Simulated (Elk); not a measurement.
# Cu2Se (Fm-3m) in Elk: tuning mixer

Aim: find the choice of mixer that runs Cu2Se fastest, at PBE. This setting moves, with any that are tied to it; all else stays.

Program: Elk 11.2.3 (patched build). These are calculated values, not measurements. Logs are shortened: lines on timing, memory, paths and dates and some standing lists are left out, and cuts for length are marked.

### Step 1. Starting point

Symmetry: Fm-3m, No. 225, cubic system. Conventional cell: a = 5.802 Å, b = 5.802 Å, c = 5.802 Å, α = 90.00°, β = 90.00°, γ = 90.00°. Se (site symmetry m-3m) has 8 Cu at 2.51 Å as nearest neighbours. Cu (site symmetry -43m) has 4 Se at 2.51 Å as nearest neighbours.

The cell comes from a database or a generator and needn't be the stable form of this composition.

### Step 2. With mixer Broyden

Input file elk.in:

```
tasks
  0

xctype
  20

rgkmax
  8.0

gmaxvr
  14.0

lmaxapw
  9

lmaxo
  8

nrmtscf
  1.5

nempty
  8

epspot
  1e-06

epsengy
  1e-05

maxscl
  80

stype
  3

swidth
  0.001837466

mixtype
  3

tforce
  .true.

sppath
  './'

avec
  0.00000000000 5.48211249507 5.48211249507
  5.48211249507 0.00000000000 5.48211249507
  5.48211249507 5.48211249507 0.00000000000

atoms
  2
  'Se.in'
  1
  0.0000000000 0.0000000000 0.0000000000   0.000 0.000 0.000
  'Cu.in'
  2
  0.2500000000 0.2500000000 0.2500000000   0.000 0.000 0.000
  0.7500000000 0.7500000000 0.7500000000   0.000 0.000 0.000

ngridk
  8 8 8
```

Input file Se.in:

```
 'Se'                                       : spsymb
 'selenium'                                 : spname
  -34.0000                                  : spzn
   143935.2749                              : spmass
  0.342997E-06    2.2700    37.1314    500    : rminsp, rmt, rmaxsp, nrmt
  12                                        : nstsp
   1   0   1   2.00000  T                   : nsp, lsp, ksp, occsp, spcore
   2   0   1   2.00000  T
   2   1   1   2.00000  T
   2   1   2   4.00000  T
   3   0   1   2.00000  T
   3   1   1   2.00000  T
   3   1   2   4.00000  T
   3   2   2   4.00000  F
   3   2   3   6.00000  F
   4   0   1   2.00000  F
   4   1   1   2.00000  F
   4   1   2   2.00000  F
   1                                        : apword
    0.1500   0  F                           : apwe0, apwdm, apwve
   0                                        : nlx
   5                                        : nlorb
   0   2                                    : lorbl, lorbord
    0.1500   0  F                           : lorbe0, lorbdm, lorbve
    0.1500   1  F
   1   2                                    : lorbl, lorbord
    0.1500   0  F                           : lorbe0, lorbdm, lorbve
    0.1500   1  F
   2   2                                    : lorbl, lorbord
    0.1500   0  F                           : lorbe0, lorbdm, lorbve
    0.1500   1  F
   2   2                                    : lorbl, lorbord
    0.1500   0  F                           : lorbe0, lorbdm, lorbve
   -1.9444   0  T
   0   2                                    : lorbl, lorbord
    0.1500   0  F                           : lorbe0, lorbdm, lorbve
   -0.6402   0  T
```

Input file Cu.in:

```
 'Cu'                                       : spsymb
 'copper'                                   : spname
  -29.0000                                  : spzn
   115837.2717                              : spmass
  0.371391E-06    2.2700    42.9740    500    : rminsp, rmt, rmaxsp, nrmt
  10                                        : nstsp
   1   0   1   2.00000  T                   : nsp, lsp, ksp, occsp, spcore
   2   0   1   2.00000  T
   2   1   1   2.00000  T
   2   1   2   4.00000  T
   3   0   1   2.00000  T
   3   1   1   2.00000  F
   3   1   2   4.00000  F
   3   2   2   4.00000  F
   3   2   3   6.00000  F
   4   0   1   1.00000  F
   1                                        : apword
    0.1500   0  F                           : apwe0, apwdm, apwve
   0                                        : nlx
   5                                        : nlorb
   0   2                                    : lorbl, lorbord
    0.1500   0  F                           : lorbe0, lorbdm, lorbve
    0.1500   1  F
   1   2                                    : lorbl, lorbord
    0.1500   0  F                           : lorbe0, lorbdm, lorbve
    0.1500   1  F
   2   2                                    : lorbl, lorbord
    0.1500   0  F                           : lorbe0, lorbdm, lorbve
    0.1500   1  F
   1   2                                    : lorbl, lorbord
    0.1500   0  F                           : lorbe0, lorbdm, lorbve
   -2.6152   0  T
   2   2                                    : lorbl, lorbord
    0.1500   0  F                           : lorbe0, lorbdm, lorbve
   -0.1918   0  T
```

Potentials or basis: APW+lo.

Launch:

```bash
> OMP_NUM_THREADS=16 elk
```

INFO.OUT:

```text
┌─────────────────────────┐
│ Elk code version 11.2.3 │
└─────────────────────────┘

All units are atomic (Hartree, Bohr, etc.)

┌─────────────────────────────────────────────────┐
│ Ground-state run starting from atomic densities │
└─────────────────────────────────────────────────┘

Lattice vectors :
   0.000000000       5.482112495       5.482112495
   5.482112495       0.000000000       5.482112495
   5.482112495       5.482112495       0.000000000

Reciprocal lattice vectors :
 -0.5730624201      0.5730624201      0.5730624201
  0.5730624201     -0.5730624201      0.5730624201
  0.5730624201      0.5730624201     -0.5730624201

Unit cell volume      :    329.5139652
Brillouin zone volume :   0.7527760267

Muffin-tin inner radius fraction :   0.1000000000E-01

Nuclei treated as point charges

Species : 1 (Se)
 parameters loaded from : Se.in
 name : selenium
 nuclear charge    :   -34.00000000
 electronic charge :    34.00000000
 atomic mass :    143935.2749
 muffin-tin radius :    2.270000000
 number of radial points in muffin-tin :    749
 inner part over the whole radius :   0.9959419952E-02
 number on inner part of muffin-tin    :    535
 approximate nuclear radius :   0.7785908700E-04
 number of mesh points to nuclear radius :    272
 atomic positions (lattice), magnetic fields (Cartesian) :
  1 :   0.00000000  0.00000000  0.00000000    0.00000000  0.00000000  0.00000000

Species : 2 (Cu)
 parameters loaded from : Cu.in
 name : copper
 nuclear charge    :   -29.00000000
 electronic charge :    29.00000000
 atomic mass :    115837.2717
 muffin-tin radius :    2.270000000
 number of radial points in muffin-tin :    749
 inner part over the whole radius :   0.9972596395E-02
 number on inner part of muffin-tin    :    534
 approximate nuclear radius :   0.7406004541E-04
 number of mesh points to nuclear radius :    267
 atomic positions (lattice), magnetic fields (Cartesian) :
  1 :   0.25000000  0.25000000  0.25000000    0.00000000  0.00000000  0.00000000
  2 :  -0.25000000 -0.25000000 -0.25000000    0.00000000  0.00000000  0.00000000

Total number of atoms per unit cell :    3
Total muffin-tin volume :    146.9898801
 ratio of muffin-tin to unit cell volume :   0.4460808816

Spin treatment :
 spin-unpolarised

Number of Bravais lattice symmetries :   48
Number of crystal symmetries         :   48
Crystal has inversion symmetry
Real symmetric eigensolver will be used

k-point grid :      8     8     8
k-point offset :    0.000000000       0.000000000       0.000000000
k-point set is reduced with full crystal symmetry group
Total number of k-points :       29
[... 94 lines left out ...]
 error                       :   0.7969211789E-03

┌─────────────────┐
│ Loop number : 2 │
└─────────────────┘

Energies :
 Fermi                       :     0.16159695985235
 sum of occupied eigenvalues :     -3308.8663363853
 electron kinetic            :      5843.0821393197
 core electron kinetic       :      5277.7286701829
 Coulomb                     :     -11361.687961633
 Coulomb potential           :     -8875.3421084713
 nuclear-nuclear             :     -821.19824980002
 electron-nuclear            :     -12227.698511706
 Madelung                    :     -6924.0169073969
 xc potential                :     -276.60636723377
 exchange                    :     -217.81062861534
 correlation                 :     -4.4653096109623
 electron entropic           :    -0.26854897248943E-03
 total energy                :     -5740.8820290881
[... 9 lines left out ...]
Charges :
 core                        :    42.00000000
 valence                     :    50.00000000
 interstitial                :    4.480413857
 muffin-tins (core leakage)
  species : 1 (Se)
   atom 1                    :    32.35237734     (  0.1373502228E-03)
  species : 2 (Cu)
   atom 1                    :    27.58360440     (  0.3537190866E-03)
   atom 2                    :    27.58360440     (  0.3537190866E-03)
 total in muffin-tins        :    87.51958614
 total calculated charge     :    91.99920617
 total charge                :    92.00000000
 error                       :   0.7938269320E-03

RMS change in Kohn-Sham potential (target) :   0.3003148340     (  0.1000000000E-05)
Absolute change in total energy (target)   :   0.2884130799     (  0.1000000000E-04)

[... 15 loops left out; their totals and residuals stand in TOTENERGY.OUT and RMSDVS.OUT ...]

┌──────────────────┐
│ Loop number : 18 │
└──────────────────┘

Energies :
 Fermi                       :     0.24931518113733
 sum of occupied eigenvalues :     -3301.4664445481
 electron kinetic            :      5854.9837427584
 core electron kinetic       :      5277.3426159422
 Coulomb                     :     -11371.875124767
 Coulomb potential           :     -8865.9511807260
 nuclear-nuclear             :     -821.19824980002
 electron-nuclear            :     -12257.370384342
 Madelung                    :     -6938.8995344038
 xc potential                :     -290.49900658044
 exchange                    :     -218.93295949010
 correlation                 :     -4.4708545940243
 electron entropic           :    -0.10287251337772E-03
 total energy                :     -5740.2952989651
[... 9 lines left out ...]
Charges :
 core                        :    42.00000000
 valence                     :    50.00000000
 interstitial                :    3.995925690
 muffin-tins (core leakage)
  species : 1 (Se)
   atom 1                    :    32.18430157     (  0.1353008829E-03)
  species : 2 (Cu)
   atom 1                    :    27.90988637     (  0.3315658521E-03)
   atom 2                    :    27.90988637     (  0.3315658521E-03)
 total in muffin-tins        :    88.00407431
 total calculated charge     :    91.99926520
 total charge                :    92.00000000
 error                       :   0.7348009146E-03

RMS change in Kohn-Sham potential (target) :   0.1395059062E-07 (  0.1000000000E-05)
Absolute change in total energy (target)   :   0.6452431990E-05 (  0.1000000000E-04)

Convergence targets achieved

┌──────────────────┐
│ Loop number : 19 │
└──────────────────┘

Energies :
 Fermi                       :     0.24931518886762
 sum of occupied eigenvalues :     -3301.4664439277
 electron kinetic            :      5854.9837435839
 core electron kinetic       :      5277.3426161267
 Coulomb                     :     -11371.875125182
 Coulomb potential           :     -8865.9511809379
 nuclear-nuclear             :     -821.19824980002
 electron-nuclear            :     -12257.370384933
 Madelung                    :     -6938.8995347133
 xc potential                :     -290.49900657366
 exchange                    :     -218.93295950357
 correlation                 :     -4.4708545942086
 electron entropic           :    -0.10287252509838E-03
 total energy                :     -5740.2952985687
[... 9 lines left out ...]
Charges :
 core                        :    42.00000000
 valence                     :    50.00000000
 interstitial                :    3.995925713
 muffin-tins (core leakage)
  species : 1 (Se)
   atom 1                    :    32.18430155     (  0.1353008819E-03)
  species : 2 (Cu)
   atom 1                    :    27.90988637     (  0.3315658509E-03)
   atom 2                    :    27.90988637     (  0.3315658509E-03)
 total in muffin-tins        :    88.00407429
 total calculated charge     :    91.99926520
 total charge                :    92.00000000
 error                       :   0.7348009134E-03

┌──────────────────────────────┐
│ Self-consistent loop stopped │
└──────────────────────────────┘

Warning : core states of species 1 leak from the muffin-tin :   0.1353008819E-03

Warning : core states of species 2 leak from the muffin-tin :   0.3315658509E-03

Wrote STATE.OUT

Warning : forces can be off the total's slope at a low rgkmax or by a GGA

Forces :
 species :    1 (Se)
  atom :    1
   Hellmann-Feynman          :     0.00000000    0.00000000    0.00000000
   IBS                       :    -0.00000000   -0.00000000   -0.00000000
   total force               :     0.00000000   -0.00000000    0.00000000
   total magnitude           :     0.00000000
 species :    2 (Cu)
  atom :    1
   Hellmann-Feynman          :     0.00000000   -0.00000000    0.00000000
   IBS                       :    -0.00000000    0.00000000   -0.00000000
   total force               :     0.00000000    0.00000000   -0.00000000
   total magnitude           :     0.00000000
  atom :    2
   Hellmann-Feynman          :     0.00000000   -0.00000000   -0.00000000
   IBS                       :    -0.00000000    0.00000000    0.00000000
   total force               :    -0.00000000   -0.00000000   -0.00000000
   total magnitude           :     0.00000000
```

Run time: 9.8 s. Hardware: 16 threads of Arm Neoverse N1, host not shared; peak memory 0.3 GiB.

What came out:

```
Free energy                          : -156201.3925 eV
Band gap on the k mesh               : none (metal or under the smearing width)
Density of states at the Fermi level : 0.30 states/eV per cell
```

### Step 3. With mixer Broyden, history 3

Edit elk.in of step 2 so:

```diff
@@ -42,2 +42,5 @@
 
+mixsdb
+  3
+
 tforce
```

Se.in is that of step 2.

Cu.in is that of step 2.

Potentials or basis: APW+lo.

Launch:

```bash
> OMP_NUM_THREADS=16 elk
```

Run time: 8.8 s. Hardware: 16 threads of Arm Neoverse N1, host not shared; peak memory 0.3 GiB.

The run converged. Its results:

```
Free energy                          : -156201.3925 eV
Band gap on the k mesh               : none (metal or under the smearing width)
Density of states at the Fermi level : 0.30 states/eV per cell
```

### Step 4. With mixer Broyden, history 10

Edit elk.in of step 3 so:

```diff
@@ -43,3 +43,3 @@
 mixsdb
-  3
+  10
```

Se.in is that of step 3.

Cu.in is that of step 3.

Launch:

```bash
> OMP_NUM_THREADS=16 elk
```

Run time: 10 s. Hardware: 16 threads of Arm Neoverse N1, host not shared; peak memory 0.3 GiB.

It converged, with:

```
Free energy                          : -156201.3925 eV
Band gap on the k mesh               : none (metal or under the smearing width)
Density of states at the Fermi level : 0.30 states/eV per cell
```

### Step 5. With mixer adaptive linear

Edit elk.in of step 4 so:

```diff
@@ -40,6 +40,3 @@
 mixtype
-  3
-
-mixsdb
-  10
+  1
```

Se.in is that of step 4.

Cu.in is that of step 4.

Launch:

```bash
> OMP_NUM_THREADS=16 elk
```

It took 14 s on 16 threads of Arm Neoverse N1, host not shared; peak memory 0.3 GiB.

Results (log left out):

- Free energy: -156201.3925 eV
- Band gap on the k mesh: none (metal or under the smearing width)
- Density of states at the Fermi level: 0.30 states/eV per cell

### Step 6. With mixer adaptive linear, beta0 0.2

Edit elk.in of step 5 so:

```diff
@@ -42,2 +42,5 @@
 
+beta0
+  0.2
+
 tforce
```

Se.in is that of step 5.

Cu.in is that of step 5.

Potentials or basis: APW+lo.

Launch:

```bash
> OMP_NUM_THREADS=16 elk
```

It took 12 s on 16 threads of Arm Neoverse N1, host not shared; peak memory 0.3 GiB.

The run converged. Its results:

```
Free energy                          : -156201.3922 eV
Band gap on the k mesh               : none (metal or under the smearing width)
Density of states at the Fermi level : 0.30 states/eV per cell
```

### Step 7. With mixer linear 0.1

Edit elk.in of step 6 so:

```diff
@@ -40,6 +40,6 @@
 mixtype
-  1
+  0
 
 beta0
-  0.2
+  0.1
```

Se.in is that of step 6.

Cu.in is that of step 6.

Launch:

```bash
> OMP_NUM_THREADS=16 elk
```

Wall time 38 s (16 threads of Arm Neoverse N1, host not shared); peak memory 0.3 GiB.

The calculation stopped without meeting its thresholds.

### Step 8. With mixer linear 0.3

Edit elk.in of step 7 so:

```diff
@@ -43,3 +43,3 @@
 beta0
-  0.1
+  0.3
```

Se.in is that of step 7.

Cu.in is that of step 7.

Launch:

```bash
> OMP_NUM_THREADS=16 elk
```

Run time: 18 s. Hardware: 16 threads of Arm Neoverse N1, host not shared; peak memory 0.3 GiB.

It converged, with:

| Item | Value |
| --- | --- |
| Free energy | -156201.3928 eV |
| Band gap on the k mesh | none (metal or under the smearing width) |
| Density of states at the Fermi level | 0.30 states/eV per cell |

### Step 9. With mixer Broyden on the density

Edit elk.in of step 8 so:

```diff
@@ -40,6 +40,6 @@
 mixtype
-  0
+  3
 
-beta0
-  0.3
+mixrho
+  .true.
```

Se.in is that of step 8.

Cu.in is that of step 8.

Potentials or basis: APW+lo.

Launch:

```bash
> OMP_NUM_THREADS=16 elk
```

Run time: 14 s. Hardware: 16 threads of Arm Neoverse N1, host not shared; peak memory 0.37 GiB.

It converged, with:

```
Free energy                          : -156201.3925 eV
Band gap on the k mesh               : none (metal or under the smearing width)
Density of states at the Fermi level : 0.30 states/eV per cell
```

### Step 10. The series at a glance

```csv
mixer,energy less the last converged row (meV/atom),SCF cycles,wall time (s),peak memory (GiB)
Broyden,0.00,19,9.8,0.3
"Broyden, history 3",0.00,17,8.8,0.3
"Broyden, history 10",0.00,20,10,0.3
adaptive linear,0.00,28,14,0.3
"adaptive linear, beta0 0.2",0.11,24,12,0.3
linear 0.1,not converged,-,-,-
linear 0.3,-0.07,38,18,0.3
Broyden on the density,0.00,29,14,0.37
```

Fastest here: Broyden, history 3 (8.8 s), level within noise with Broyden, Broyden, history 10; slowest of those that converged: linear 0.3 (18 s). These are single runs, one after another on one machine, so differences under about a fifth mean little.

Caveats: the run has no spin polarisation; some core charge leaks from the spheres.
